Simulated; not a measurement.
LuAs:

```
Lu As
1.0
     0.00000    2.83819    2.83819
     2.83819    0.00000    2.83819
     2.83819    2.83819    0.00000
Lu As
1 1
Direct
  0.50000 0.50000 0.50000
  0.00000 0.00000 0.00000
```

The cell is a database's computed one.

| Item | Value |
| --- | --- |
| Program | unnamed code |
| Task | relaxation of cell and atoms |
| Functional | LDA |
| Potentials or basis | built-in PAW |
| Cutoff | 420 eV (not typed: the program's choice for these potentials) |
| k mesh | 8 × 8 × 8 |
| Occupations | fermi-dirac, width 0.05 eV |
| Spin | no spin polarisation |

At the start: volume 22.86 Å³/atom.

Task: How do energy, volume and symmetry change on relaxing?

Result: It ends after 4 steps and the volume is 21.37 Å³/atom (-6.5 %); space group Fm-3m (No. 225, to 0.05 Å).

The path:
```csv
step,energy change (eV),largest force (eV/Å),volume (Å³)
1,0.0000,0.0000,45.73
2,-0.0550,0.0000,43.03
3,-0.0558,0.0000,42.73
4,-0.0551,0.0000,42.73
```

Final structure:
```
Lu As
1.0
     0.00000    2.77483    2.77483
     2.77483    0.00000    2.77483
     2.77483    2.77483    0.00000
Lu As
1 1
Direct
  0.50000 0.50000 0.50000
  0.00000 0.00000 0.00000
```

Caveat: the plane-wave basis is chosen anew once the cell has moved, so the energies of steps on either side of that aren't comparable; the PAW data sets come from PBE, with cores solved anew for the run's functional, which leaves a small shift of forces and pressure.

Timing: the LDA cell relaxation behind this (2 atoms in its input) needed 6.5 s (wall time) on 2 threads of Arm Neoverse V1, with a peak memory of 0.35 GiB. The command was `dft run input.yaml --threads 2 --pin off --max-ram 5632MiB --backend cpu --events-out ev --progress --plain --runs-dir out`. The host was shared, and the program was a development build.
